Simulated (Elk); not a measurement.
An Elk run on AgPd with settings drawn from a wide range, so not all are converged; totals and levels move with the basis, and no second program has checked them. Computed with DFT, PBE, all-electron APW+lo, Dirac cores, scalar-relativistic bands in Elk 11.2.3 with local patches. Elk's input is in atomic units.

Command: `OMP_NUM_THREADS=1 elk` The run took 3.2 min on 1 thread of Arm Neoverse N1 (shared host), peak memory 0.09 GiB.

```
tasks
  0
  110
  115

xctype
  20

rgkmax
  7

gmaxvr
  12

lmaxapw
  8

lmaxo
  8

lmaxi
  3

nrmtscf
  2

nempty
  6

epspot
  1e-07

epsengy
  1e-05

maxscl
  60

swidth
  0.0005

stype
  3

lradstp
  4

mixtype
  3

hmaxvr
  6

tforce
  .false.

sppath
  './'

avec
  2.73751953492 1.58050764040 8.98523517726
  -2.73751953492 1.58050764040 8.98523517726
  0.00000000000 -3.16101528079 8.98523517726

atoms
  2
  'Ag.in'
  1
  0.000000000000 0.000000000000 0.000000000000   0.000 0.000 0.000
  'Pd.in'
  1
  0.500000000000 0.500000000000 0.500000000000   0.000 0.000 0.000

ngridk
  14 14 14
```

Muffin-tin radii in the species files: Pd 2.46, Ag 2.46 bohr.

The cell is the one relaxed in the Materials Project (mp-1229012), not relaxed further here; entries there can be hypothetical. The listed cell was then made from it by scaling, straining or moving an atom.

Spin polarisation is left out, and whether a magnetic state lies lower isn't shown here.

**Question.** What does the run give?

**Answer.** It converged; total energy -10364.3326 Ha, charge error 0.0004 e; sphere charges Ag1 45.60, Pd2 44.61 e; gap none; Ag1 core levels 1s 25312.6, 2s 3723.1, 2p1/2 3459.6, 2p3/2 3284.2, 3s 679.7, 3p1/2 574.9, 3p3/2 544.0, 3d3/2 358.5, 3d5/2 352.2 eV below the Fermi level; 19 SCF iterations.
